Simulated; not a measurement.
CrAgO₂ (R-3m); volume scaled by 1.12, start moments a quarter as large.

```xyz
4
Lattice="1.5500 0.8949 6.4075 -1.5500 0.8949 6.4075 0.0000 -1.7897 6.4075" Properties=species:S:1:pos:R:3 pbc="T T T"
Cr    0.0000    0.0000    9.6113
Ag    0.0000    0.0000    0.0000
O     0.0000    0.0000    2.1510
O     0.0000    0.0000   17.0716
```

The reference geometry is a structure as deposited in COD; nothing is relaxed.

Settings: PBE, 11×11×11 k mesh, Fermi–Dirac smearing of 0.03 eV. PAW means the program on its default frozen-core files. Site moments are integrated in spheres about the atoms. Start moments (μB): Cr1 0.75.

Iteration by iteration:

| iteration | Harris–Foulkes energy less the last (meV) | density residual (eV) | M (μB) | ∫|m| (μB) |
| --- | --- | --- | --- | --- |
| 1 | -763.978 | 3.1e+00 | 2.8905 | 2.9399 |
| 2 | -372.274 | 1.3e+00 | 2.9689 | 3.0329 |
| 3 | -65.914 | 3.5e-01 | 2.9995 | 3.1255 |
| 4 | -25.392 | 1.3e-01 | 3.0000 | 3.1356 |
| 5 | -2.083 | 1.5e-02 | 3.0000 | 3.1499 |
| 6 | -0.269 | 2.2e-03 | 3.0000 | 3.1442 |
| 7 | 0.315 | 6.1e-04 | 3.0000 | 3.1434 |
| 8 | 0.337 | 2.0e-04 | 3.0000 | 3.1420 |
| 9 | 0.329 | 1.7e-05 | 3.0000 | 3.1421 |
| 10 | 0.001 | 1.4e-06 | 3.0000 | 3.1422 |
| 11 | 0.000 | 4.0e-07 | 3.0000 | 3.1421 |
| 12 | 0.000 | 3.8e-08 | 3.0000 | 3.1420 |
| 13 | 0.000 | 1.5e-08 | 3.0000 | 3.1420 |

Site moments (μB): Cr1 2.51, Ag2 0.01, O3 -0.02, O4 -0.02. Cell moment 3.00 μB.

None of this fixes the real material's magnetic order: only patterns that fit the cell were computed, at zero temperature, with a functional that can overstate moments.

The run behind this (4 atoms in its input) took 23 s of wall time on 2 threads of Arm Neoverse V1, with a peak memory of 0.59 GiB. Command: `dft run input.yaml --threads 2 --pin off --max-ram 6144MiB --backend cpu --events-out ev --progress --plain --runs-dir out`. The host was shared with other jobs. The program was a development build.
